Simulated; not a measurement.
A run of the program:

input.yaml

```yaml
crystal:
  lattice:
    - [0.0, 2.861, 2.861]
    - [2.861, 0.0, 2.861]
    - [2.861, 2.861, 0.0]
  atoms:
    - { symbol: Mn, position: [0.75, 0.75, 0.75], spin: 4.0 }
    - { symbol: Mn, position: [0.25, 0.25, 0.25], spin: 4.0 }
    - { symbol: Mn, position: [0.5, 0.5, 0.5], spin: 4.0 }
    - { symbol: Si, position: [0.0, 0.0, 0.0] }
hamiltonian:
  xc: rpbe
  pseudopotentials: { kind: paw }
  dispersion: d3bj
magnetization:
  spin_polarized: true
kpoints:
  mp_grid: { grid: [8, 8, 8] }
scf:
  occupations: { method: fermi_dirac, width: 0.05 }
output:
  forces: true
  stress: true
  write_density: true
  write_potential: true
  elf: true
  volumetric_format: npy
relax:
  f_tol: 0.01
  max_steps: 40
  cell: { stress_tol: 0.05 }
```

Potentials or basis: built-in PAW.

The run is started by

```console
$ dft run input.yaml --threads 2 --pin off --max-ram 5632MiB --backend cpu --events-out ev --progress --plain --runs-dir out
```

Hardware: 2 threads of Intel(R) Xeon(R) Platinum 8259CL CPU @ 2.50GHz (Skylake/Cascade Lake), on a shared host.

**Question.** How long does it take, and how much memory?

**Answer.** It took 25 s on 2 threads of Intel(R) Xeon(R) Platinum 8259CL CPU @ 2.50GHz (Skylake/Cascade Lake), on a shared host, peak memory 0.47 GiB. Counts: scf iterations 69, plane waves 749, k points 29, bands 37, ion steps 6.
